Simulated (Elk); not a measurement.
Write the native input for Elk 11.2.3 (patched build) that does the following.

```
Task                : single point
Functional          : PBEsol
Potentials or basis : APW+lo converged
rgkmax              : 10
k mesh              : 10 × 10 × 6
Occupations         : fermi-dirac, width 0.05 eV
Spin                : no spin polarisation
tasks               : [0, 33, 43, 53]
Muffin-tin radii    : Au 2.42 bohr
gmaxvr              : 20
lmaxapw             : 10
lmaxo               : 10
nrmtscf             : 1.5
nxlo                : 2
lorbcnd             : yes
nempty              : 8
epspot              : 1e-06
epsengy             : 1e-05
maxscl              : 120
tforce              : yes
tshift              : no
```

Crystal: Au.

```
Au
1.0
     2.81549    0.00000    0.00000
    -0.01296    2.82018    0.00000
    -1.13789   -1.18541    4.92401
Au
2
Direct
  0.67286 0.66596 0.27405
  0.32714 0.33404 0.72594
```

This isn't the form of Au at room conditions, which is fcc.

These files were run (other wordings do the same):

elk.in

```
tasks
  0
  33
  43
  53

xctype
  22

rgkmax
  10.0

gmaxvr
  20.0

lmaxapw
  10

lmaxo
  10

nrmtscf
  1.5

nxlo
  2

lorbcnd
  .true.

nempty
  8

epspot
  1e-06

epsengy
  1e-05

maxscl
  120

stype
  3

swidth
  0.001837466

tforce
  .true.

plot3d
  0 0 0
  1 0 0
  0 1 0
  0 0 1
  15 15 26

tshift
  .false.

sppath
  './'

avec
  5.32050322631 0.00000000000 0.00000000000
  -0.02448205749 5.32936704490 0.00000000000
  -2.15030356893 -2.24010206010 9.30503795675

atoms
  1
  'Au.in'
  2
  0.6728620000 0.6659620000 0.2740550000   0.000 0.000 0.000
  0.3271380000 0.3340380000 0.7259450000   0.000 0.000 0.000

ngridk
  10 10 6
```

Au.in

```
 'Au'                                       : spsymb
 'gold'                                     : spname
  -79.0000                                  : spzn
   359048.0562                              : spmass
  0.225018E-06    2.4200    44.0868    700    : rminsp, rmt, rmaxsp, nrmt
  22                                        : nstsp
   1   0   1   2.00000  T                   : nsp, lsp, ksp, occsp, spcore
   2   0   1   2.00000  T
   2   1   1   2.00000  T
   2   1   2   4.00000  T
   3   0   1   2.00000  T
   3   1   1   2.00000  T
   3   1   2   4.00000  T
   3   2   2   4.00000  T
   3   2   3   6.00000  T
   4   0   1   2.00000  T
   4   1   1   2.00000  T
   4   1   2   4.00000  T
   4   2   2   4.00000  T
   4   2   3   6.00000  T
   4   3   3   6.00000  F
   4   3   4   8.00000  F
   5   0   1   2.00000  T
   5   1   1   2.00000  F
   5   1   2   4.00000  F
   5   2   2   4.00000  F
   5   2   3   6.00000  F
   6   0   1   1.00000  F
   1                                        : apword
    0.1500   0  F                           : apwe0, apwdm, apwve
   0                                        : nlx
   7                                        : nlorb
   0   2                                    : lorbl, lorbord
    0.1500   0  F                           : lorbe0, lorbdm, lorbve
    0.1500   1  F
   1   2                                    : lorbl, lorbord
    0.1500   0  F                           : lorbe0, lorbdm, lorbve
    0.1500   1  F
   2   2                                    : lorbl, lorbord
    0.1500   0  F                           : lorbe0, lorbdm, lorbve
    0.1500   1  F
   3   2                                    : lorbl, lorbord
    0.1500   0  F                           : lorbe0, lorbdm, lorbve
    0.1500   1  F
   3   2                                    : lorbl, lorbord
    0.1500   0  F                           : lorbe0, lorbdm, lorbve
   -2.9275   0  T
   1   2                                    : lorbl, lorbord
    0.1500   0  F                           : lorbe0, lorbdm, lorbve
   -2.0422   0  T
   2   2                                    : lorbl, lorbord
    0.1500   0  F                           : lorbe0, lorbdm, lorbve
   -0.2406   0  T
```

Potentials or basis: APW+lo converged.

Command:

```console
$ OMP_NUM_THREADS=2 elk
```

It gave:

```json
{"Largest force": "0.131 eV/Å", "Band gap on the k mesh": "none (metal or under the smearing width)", "Density of states at the Fermi level": "0.43 states/eV per cell"}
```

Caveat: forces at this basis size can be off by some per cent; some core charge leaks from the spheres.

Run time: 13 min on 2 threads of Arm Neoverse V2, with other jobs on the host, peak memory 0.39 GiB.
